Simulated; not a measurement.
# Response of InP to small distortions

```xyz
2
Lattice="0.0000 2.9305 2.9305 2.9305 0.0000 2.9305 2.9305 2.9305 0.0000" Properties=species:S:1:pos:R:3 pbc="T T T"
In    0.0000    0.0000    0.0000
P     4.3957    4.3957    4.3957
```

Atom numbers follow the list: In1, P2.

The conventional cell has a = 5.861 Å, b = 5.861 Å, c = 5.861 Å, α = 90.00°, β = 90.00°, γ = 90.00°. Around In (atom 1) lie 4 P at 2.54 Å. P (atom 2) is surrounded by 4 In at 2.54 Å.

The cell is COD entry 1010146, as deposited and not checked against the literature; nothing was relaxed. It is an old determination, and later ones may differ.

Spin–orbit coupling is left out, though it moves levels of the heavy atoms by tenths of an eV or more.

Theory: DFT, PBE, all-electron LAPW, scalar-relativistic.

Settings: a Γ-centred 11×11×11 k mesh, Fermi–Dirac smearing of 0.03 eV, basis error target 0.25 meV/atom, no spin polarisation.

The unchanged cell is at 3.34 GPa.

x, y and z are the Cartesian axes of the cell as listed; fractional coordinates follow a strain, and an engineering shear is twice the off-diagonal strain component.

With z strained by +3 % at fixed volume: energy change +4 meV/atom; stress change (xx, yy, zz, yz, xz, xy) 0.59, 0.59, -1.34, 0.00, 0.00, 0.00 GPa, compression positive; gap on the k mesh 0.71 → 0.63 eV.

With this change (equal xy, yz and zx engineering shear strains of -1.5 %), what becomes of the energy and stress and forces and gap?

Energy change +4 meV/atom; stress change (xx, yy, zz, yz, xz, xy) 0.07, 0.07, 0.07, 1.13, 1.13, 1.13 GPa, compression positive; change of the force on In1 (0.143, 0.143, 0.143) eV/Å; gap on the k mesh 0.71 → 0.67 eV.

With this change (atom 1 (In) moved by (0.0289, 0.0289, 0.0289) Å), what becomes of the energy and stress and forces and gap?

Energy change +5 meV/atom; stress change (xx, yy, zz, yz, xz, xy) 0.06, 0.06, 0.06, -0.75, -0.75, -0.75 GPa, compression positive; change of the force on In1 (-0.217, -0.217, -0.217) eV/Å; gap on the k mesh 0.71 → 0.62 eV.

What force constant does this one finite step give for In1 along its displacement (all its periodic images move with it)?

k = −ΔF·u/|u|² = 7.53 eV/Å², so the force pulls the atom back.

Run times: 4 timed runs behind this (inputs of 2 atoms) needed 30 to 61 s of wall time each, on one thread of Arm Neoverse V2 (where recorded). Launch command: `dft run input.yaml --threads 1 --pin off --max-ram 2048MiB --backend cpu --events-out ev --progress --plain --runs-dir out`. Some hosts were shared, and the program was a development build.
